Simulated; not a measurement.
Crystal: NaCrO2.

```
CELL_PARAMETERS angstrom
1.49540 0.86337 5.25411
-1.49540 0.86337 5.25411
0.00000 -1.72674 5.25411
ATOMIC_POSITIONS crystal
Cr 0.00000 0.00000 0.00000
Na 0.50000 0.50000 0.50000
O 0.73280 0.73280 0.73280
O 0.26720 0.26720 0.26720
```

The cell is a database's computed one.

| Item | Value |
| --- | --- |
| Program | unnamed code |
| Task | relaxation of cell and atoms |
| Functional | revPBE |
| Potentials or basis | built-in PAW |
| Cutoff | 420 eV (not typed: the program's choice for these potentials) |
| k mesh | 10 × 10 × 10 |
| Occupations | fermi-dirac, width 0.05 eV |
| Spin | collinear spin, ferromagnetic start |
| Starting moments | [3.0, 0.0, 0.0, 0.0] μB |

At the start: volume 10.18 Å³/atom.

Question: Where does the relaxation end?

Answer: It ends after 10 steps and the volume is 10.83 Å³/atom (+6.4 %); space group R-3m (No. 166, to 0.05 Å); moment 3.00 μB per cell.

The path:
```csv
step,energy change (eV),largest force (eV/Å),volume (Å³)
1,0.0000,0.0487,40.70
2,-0.0418,0.0305,42.01
3,-0.0499,0.0062,43.05
4,-0.0497,0.0019,43.13
5,-0.0497,0.0001,43.13
6,-0.0618,0.0021,43.13
7,-0.0615,0.0003,43.30
8,-0.0621,0.0002,43.30
9,-0.0621,0.0000,43.31
10,-0.0622,0.0000,43.31
```

Final structure:
```yaml
crystal:
  lattice:
    - [1.52220, 0.87884, 5.39630]
    - [-1.52220, 0.87884, 5.39630]
    - [0.00000, -1.75768, 5.39630]
  atoms:
    - { symbol: Cr, position: [0.00000, 0.00000, 0.00000] }
    - { symbol: Na, position: [0.50000, 0.50000, 0.50000] }
    - { symbol: O, position: [0.73119, 0.73119, 0.73119] }
    - { symbol: O, position: [0.26881, 0.26881, 0.26881] }
```

Caveat: the plane-wave basis is chosen anew once the cell has moved, so the energies of steps on either side of that aren't comparable; the pressure holds a Pulay correction of +0.6 GPa for the finite cutoff; a cell with one magnetic atom can't hold antiferromagnetic order, which such compounds often take; the PAW data sets come from PBE, with cores solved anew for the run's functional, which leaves a small shift of forces and pressure.

The revPBE cell relaxation behind this (4 atoms in its input) needed 42 s on 2 threads of AMD EPYC 7R13 (Zen 3), with a peak memory of 0.54 GiB. Command: `dft run input.yaml --threads 2 --pin off --max-ram 5632MiB --backend cpu --events-out ev --progress --plain --runs-dir out`. The host was shared, so the time is rough. The program was a development build.
